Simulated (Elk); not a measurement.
## Fm-3m: 4 crystals compared

All 4 crystals share space group Fm-3m (No. 225) and the same kinds of sites, 2 atoms in the primitive cell. They are database entries and needn't be the stable phases. The set is a selection: crystals with gaps under 0.25 eV or an unconverged potential were left out. Cells are as listed.

Quantity: Kohn-Sham gaps on a k mesh. Level: TB-mBJ, all-electron APW+lo in Elk 11.2.3 with local patches, scalar-relativistic. Semilocal means LDA or PBEsol, as marked.

| crystal | cell (conventional) | k mesh | smearing (eV) | semilocal | semilocal gap (eV) | TB-mBJ gap (eV) | c |
| --- | --- | --- | --- | --- | --- | --- | --- |
| MgO | a = 4.217 Å | 20×20×20 | 0.03 | PBEsol | ? | ? | ? |
| CaO | a = 4.813 Å | 16×16×16 | 0.03 | LDA | 3.49 | 5.15 | 1.41 |
| SrO | a = 5.133 Å | 16×16×16 | 0.03 | PBEsol | 3.22 | 4.80 | 1.39 |
| BaTe | a = 6.820 Å | 12×12×12 | 0.03 | LDA | 1.31 | 2.07 | 1.21 |

Q: What did the calculation give for MgO?

A: semilocal gap = 4.62 eV, TB-mBJ gap = 6.95 eV, c = 1.43.

Caveats: an audit marked the listed cell as up to 0.3 per cent off later refinements (MgO); TB-mBJ has no energy functional, levels alone carry meaning; no spin-orbit coupling on heavy atoms (SrO, BaTe); the listed cell is idealised, measured hot or off later refinements (SrO).

Time and hardware: 8 timed runs behind this (inputs of 2 atoms) took 9.3 to 24 s of wall time each (median 20 s), on one thread of various Arm Neoverse and Intel Xeon processors. Launch command: `OMP_NUM_THREADS=1 elk`. The hosts were shared with other jobs.
